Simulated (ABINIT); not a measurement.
A run of ABINIT 10.8.3 (patched build):

run.abi

```
# Pseudopotentials
pp_dirpath "./"
pseudos "Ba.GGA_PBE-JTH.xml, Rh.GGA_PBE-JTH.xml, As.GGA_PBE-JTH.xml"

# Structure
acell 7.1336967383 7.1336967383 7.1336967383 Angstrom
rprim
    -0.2846506487     0.2846506487     0.9153950056
     0.2846506487    -0.2846506487     0.9153950056
     0.2846506487     0.2846506487    -0.9153950056
ntypat 3
znucl 56 45 33
natom 5
typat 1 2 2 3 3
xcart
     0.0000000000     0.0000000000     0.0000000000
     2.0306114045     0.0000000000     3.2650751830
     0.0000000000     2.0306114045     3.2650751830
     0.0000000000     0.0000000000     8.4270392844
     0.0000000000     0.0000000000     4.6332614476 Angstrom

# Plane-wave basis
ecut 435.382180 eV
pawecutdg 32.0

# k points
kptopt 1
ngkpt 5 5 5
nshiftk 1
shiftk 0.0 0.0 0.0

# Exchange and correlation
ixc 11

# Bands and occupations
nband 45
occopt 3
tsmear 0.05 eV

# SCF cycle
nstep 100
tolvrs 1.0e-9

# Output
iomode 3
prtwf 0
prtden 0
prteig 0
prtebands 0
enunit 1
prtvol 2
```

Potentials or basis: JTH PAW PBE v2.0.

Run with:

```bash
$ abinit run.abi > log 2>&1
```

Hardware: 1 thread of Arm Neoverse V1, on a shared host.

Estimate the wall time of this run.

Run time: 3.6 min on 1 thread of Arm Neoverse V1 (shared host), peak memory 0.28 GiB. Counts: scf iterations 17, mpi ranks 1, k points 18, bands 45, plane waves 2234.
